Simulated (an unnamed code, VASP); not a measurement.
TlCl in VASP and in the unnamed code

```xyz
2
Lattice="0.0000 2.6575 2.6575 2.6575 0.0000 2.6575 2.6575 2.6575 0.0000" Properties=species:S:1:pos:R:3 pbc="T T T"
Tl    0.0000    0.0000    0.0000
Cl    2.6575    2.6575    2.6575
```

Alike in both runs: functional LDA; k mesh 8 × 8 × 8; no spin polarisation.

The unnamed code relaxed the structure, and its values are those at the end. VASP's run is a single point on that final structure, the one shown.

|  | VASP | unnamed code |
| --- | --- | --- |
| version | VASP 6.6.1 | unnamed code |
| potentials or method | VASP PAW LDA potentials, release 64 (Tl_d, Cl) | scalar-relativistic, plane waves, PAW |
| plane-wave cutoff (eV) | 520 | 420 |
| occupations | gaussian, width 0.01 eV | fixed |
| valence electrons in the cell | 20 | 20 |

The unnamed code gave:

| Item | Value |
| --- | --- |
| gap on the k mesh at the Fermi level (eV) | 0.66 |
| least direct gap on the mesh (eV) | 0.66 |

Problem. What did VASP give for the same quantities?

Solution. gap on the k mesh at the Fermi level (eV): 0.64; least direct gap on the mesh (eV): 0.64.

Caveats: spin-orbit coupling is left out, which as a rule narrows the gap of such compounds by several tenths of an eV. A k mesh can miss the band edges. A hybrid or GW would open this gap; LDA tends to underestimate it.
